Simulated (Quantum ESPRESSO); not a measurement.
AgI under changes of volume

One of the cells (33.902 Å³/atom); the others are scaled copies at fixed shape and fractional positions:

```
I Ag
1.0
     0.00000    3.23650    3.23650
     3.23650    0.00000    3.23650
     3.23650    3.23650    0.00000
I Ag
1 1
Direct
  0.75000 0.75000 0.75000
  0.00000 0.00000 0.00000
```

Measurements of this composition are mostly on another form, of space group No. 229.

```yaml
Program: Quantum ESPRESSO 7.5
Functional: PBE
Potentials_or_basis: PseudoDojo 0.4.1 SR PBE standard
Cutoff: 1116 eV
Density_cutoff: 4463 eV
k_mesh: 7 × 7 × 7
Occupations: fermi-dirac, width 0.05 eV
Spin: no spin polarisation
```

```tsv
volume (Å³/atom)	energy over the lowest point (meV/atom)	pressure (GPa)
31.868	62.03	5.0
32.546	42.86	4.0
33.224	?	?
33.902	16.38	2.2
34.580	8.18	1.5
35.258	2.82	0.9
35.936	0.00	0.3
```

Question: What does the run at 33.224 Å³/atom give?

Answer: Energy over the lowest point 27.81 meV/atom; pressure 3.1 GPa.

Worked out: A Birch-Murnaghan fit of order 3 (a polynomial in V^(-2/3)) to the other rows has its minimum at 36.46 Å³/atom, just outside them, with B0 = V·E''(V) = 26 GPa and B' = 5.6. It gives 27.80 meV/atom at 33.224 Å³/atom, against the run's 27.81, and -dE/dV = 3.1 GPa, against 3.1.

Energies are extrapolated to zero smearing.

Timing: 7 timed runs behind this (PBE single point; inputs of 2 atoms) needed 45 to 60 s of wall time each (median 46 s), on one thread of Arm Neoverse V1. Launch command: `OMP_NUM_THREADS=1 pw.x -in pw.in > pw.out`. The hosts were shared with other jobs, which can slow a run.
